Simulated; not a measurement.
# AlIr under pressure: fit and missing row

AlIr, Pm-3m, a = 3.016 Å. The structure is a Materials Project entry; whether it is the stable form wasn't checked. The program: PBE, PAW, 420 eV, Γ-centred 14×14×14 mesh on 2 atoms, Gaussian smearing 0.10 eV; no spin polarisation. Cell and atoms are relaxed at each pressure, and no other structure is tried, so the rows at high pressure may lie past a change of phase.

| V (Å³/atom) | P (GPa) |
| --- | --- |
| ? | 40.00 |
| 12.739 | 20.00 |
| 13.178 | 10.00 |
| 13.427 | 5.07 |
| 13.597 | 1.98 |
| 13.712 | 0.00 |
| 13.836 | -2.02 |

Question: Take V0 = 13.712 Å³/atom, fit the third-order Birch–Murnaghan form to the other rows, and predict the missing volume.

Answer: With the Eulerian strain f = ½[(V0/V)^(2/3) − 1] and y = P/[3f(1 + 2f)^(5/2)], the form is the line y = B0 + 1.5 B0 (B0′ − 4) f. Rows (f, y): 0.02515, 234.5; 0.01342, 232.5; 0.00705, 231.5; 0.00282, 230.8; -0.00299, 228.6. Means f = 0.009090, y = 231.58; Σ(Δf)² = 0.0004661, ΣΔfΔy = 0.09193; the slope is their ratio. y = 229.8 + 197.2 f GPa, so B0 = 229.8 GPa and B0′ = 4 + 2 × (197.2)/(3 × 229.8) = 4.57. P = 40.00 GPa is met at f = 0.04503 (y = 238.68), so V = V0 (1 + 2f)^(−3/2) = 12.048 Å³/atom. The run gave 12.044 Å³/atom, so the fit is 0.004 Å³/atom too high, a small miss on the scale of the series. The form still works here, 91 % of the fitted range beyond its end.

Spin–orbit coupling is left out, which can shift energies with elements as heavy as these.

Run times: 7 of the runs behind this (inputs of 2 atoms) took 6 to 20 s of wall time each (median 16 s), on 1 to 2 threads of Intel Xeon Platinum 8559C (Emerald Rapids), where recorded. Among them: PBE cell relaxation, 6 s on 2 threads. Some hosts were shared, so the times are rough. The program was a development build.
